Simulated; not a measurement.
# HfO2: from supercell energies to defect levels (Fe on the Hf site)

The calculation used an electronic-structure code, DFT PBEsol, scalar-relativistic, plane waves, PAW. Settings: 420 eV cutoff, 2×2×2 k-mesh, shifted by half a step, Gaussian smearing of 0.01 eV, collinear spin.

Host crystal, relaxed:

```yaml
crystal:
  lattice:
    - [4.83012, 0.00000, 0.00000]
    - [0.00000, 4.83012, 0.00000]
    - [0.00000, 0.00000, 3.20972]
  atoms:
    - { symbol: Hf, position: [0.00000, 0.00000, 0.00000] }
    - { symbol: Hf, position: [0.50000, 0.50000, 0.50000] }
    - { symbol: O, position: [0.19497, 0.80503, 0.50000] }
    - { symbol: O, position: [0.30503, 0.30503, 0.00000] }
    - { symbol: O, position: [0.69497, 0.69497, 0.00000] }
    - { symbol: O, position: [0.80503, 0.19497, 0.50000] }
```

The Fe on the Hf site was set at (0.000, 0.000, 0.000) of the host cell, in a supercell of 48 sites (599 Å³), relaxed at fixed cell in each charge q. The host's Kohn–Sham gap is 3.89 eV and its static dielectric constant 28.6 (mean). For each charge: the supercell's free energy over the neutral one with q electrons exchanged at the valence band top, F(q) − F(0) + qE_v; the image-charge term; and the term that aligns the potential far from the defect with the host's.

Spin-orbit coupling is left out, which matters for the bands and energies of heavy elements.

| q | F(q) − F(0) + qE_v (eV) | image charge (eV) | alignment (eV) |
| --- | --- | --- | --- |
| +1 | -0.328 | 0.086 | -0.456 |
| 0 | 0.000 | 0.000 | 0.000 |
| -1 | 0.452 | 0.086 | 0.369 |

Add the terms and find the levels between neighbouring charges, ε(q/q′) = [A(q′) − A(q)]/(q − q′), with and without the two corrections.

A(q): -0.698 eV for +1, 0.000 eV for 0, 0.908 eV for -1.
```csv
level,corrected (eV over E_v),uncorrected (eV)
(+1/0),0.70,0.33
(0/-1),0.91,0.45
```

As a check, a point charge in a simple cubic cell of this volume has q²αe²/(2εL) = 0.085 q² eV (e² = 14.40 eV Å, α = 2.837, L = 8.43 Å); the shape of the real cell and the anisotropy of ε can change it somewhat. The term grows as q², so it pushes donor levels down and acceptor levels up. The program doubts the alignment for q = +1, -1, so levels beside it are uncertain by about that term.

Which of these charges is lowest with the Fermi level at the valence band top, at mid-gap and at the conduction band bottom?

The line A(q) + qE_F that lies lowest gives the charge: +1 at E_F = 0.00 eV, -1 at E_F = 1.95 eV, -1 at E_F = 3.89 eV. Charges beyond those computed could lie lower near the band edges.

The neutral defect forms at 8.20 eV with atoms taken from and returned to the elements. What are the formation energies at those three Fermi levels, and what share of sites would hold the defect at 1200 K with E_F at mid-gap, if the host still stood at that temperature?

E_f = E_f(0) + A(q) + qE_F = 7.50, 7.16, 5.21 eV. In the dilute limit the share is exp(−E_f/k_BT) = exp(−7.156/0.1034) = 8.8×10⁻³¹, leaving out degeneracy and vibrational entropy. Both elements stand at their elemental potentials, a limit that the host or competing compounds often put out of reach. The small cell and the narrow Kohn–Sham gap leave errors of tenths of an eV or more, which change the share by orders of magnitude.

Timing: 7 of the runs behind this took 3.7 s to 18 min of wall time each (median 17 s), on 1 to 4 threads of AMD EPYC (Zen 3) or AMD EPYC 9B14 (Zen 4), where recorded. For example: PBEsol single point, 11 s on 4 threads; PBEsol relaxation (3 runs), 16 to 18 min each on 4 threads. Launch command of the longest: `dft run input.yaml --threads 4 --pin off --max-ram 10240MiB --backend cpu --events-out ev --progress --plain --runs-dir out`. Each time covers all that its run computed. Some machines were shared, so the times are rough. The program was a development build.
